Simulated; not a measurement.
ZnCdSe2:

```
CELL_PARAMETERS angstrom
4.15045 0.00000 0.00000
0.00000 4.15045 0.00000
0.00000 0.00000 5.96197
ATOMIC_POSITIONS crystal
Cd 0.00000 0.00000 0.00000
Se 0.50000 0.00000 0.27392
Se 0.00000 0.50000 0.72608
Zn 0.50000 0.50000 0.50000
```

The cell comes from a database or a generator and needn't be the stable form of this composition.

Base run:

| Property | Result |
| --- | --- |
| Program | unnamed code |
| Functional | HSE06 form with a typed share of exact exchange |
| Potentials or basis | built-in PAW |
| Cutoff | 420 eV (not typed: the program's choice for these potentials) |
| k mesh | 4 × 4 × 3 |
| Occupations | fermi-dirac, width 0.05 eV |
| Spin | no spin polarisation |

Its results: band gap on the k mesh 2.50 eV, direct; pressure 0.1 GPa; largest force 0.135 eV/Å.

Problem. The run is repeated on the same cell with these changes: share of exact exchange from 0.4 to 0.1. What comes out?

Solution. Band gap on the k mesh 1.18 eV, direct; pressure 1.3 GPa; largest force 0.055 eV/Å.

Caveats: odd divisions of the mesh miss points on the zone boundary, where band edges often lie, so the gap on the mesh can be too wide; the PAW data sets come from PBE, with cores solved anew for the run's functional, which leaves a small shift of forces and pressure; the thresholds are loose for stress.

Of two timed runs behind this (inputs of 4 atoms), the shorter took 73 s of wall time and the longer 79 s, on 2 threads of Intel Xeon at 2.7 GHz. Launch command: `dft run input.yaml --threads 2 --pin off --max-ram 5632MiB --backend cpu --events-out ev --progress --plain --runs-dir out`. The hosts were shared, so the times are rough. The program was a development build.
